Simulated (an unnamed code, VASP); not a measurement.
# One calculation of MgI2, two programs

```
Mg I
1.0
     4.12514    0.00000    0.00000
    -2.06257    3.57247    0.00000
     0.00000    0.00000    6.83496
Mg I
1 2
Cartesian
  0.0000 0.0000 0.0000
  0.0000 2.3816 1.6769
  2.0626 1.1908 5.1581
```

The cell comes from a database or a generator and needn't be the stable form of this composition.

Alike in both runs: functional PBE; dispersion D3(BJ); k mesh 6 × 6 × 4; occupations gaussian, width 0.02 eV; no spin polarisation.

The unnamed code relaxed the structure, and its values are those at the end. VASP's run is a single point on that final structure, the one shown.

|  | VASP | unnamed code |
| --- | --- | --- |
| version | VASP 6.6.1 | unnamed code |
| potentials or method | VASP PAW PBE potentials, release 64 (Mg, I) | scalar-relativistic, plane waves, PAW |
| plane-wave cutoff (eV) | 520 | 420 |
| valence electrons in the cell | 16 | 44 |

|  | VASP | unnamed code | unnamed code less VASP |
| --- | --- | --- | --- |
| gap on the k mesh at the Fermi level (eV) | 3.52 | 3.54 | +0.020 |
| least direct gap on the mesh (eV) | 3.75 | 3.76 | +0.018 |
| pressure (GPa) | -0.1 | 0.0 | +0.06 |
| rms of the force components (eV/Å) | 0.004 | 0.000 | -0.0037 |

The two sets of potentials don't hold the same shells in valence. The unnamed code warned: «structure_snapped_to_symmetry».

Caveats: spin-orbit coupling is left out, which moves the levels of the heavy elements. A hybrid or GW would open this gap; PBE tends to underestimate it. A k mesh can miss the band edges.
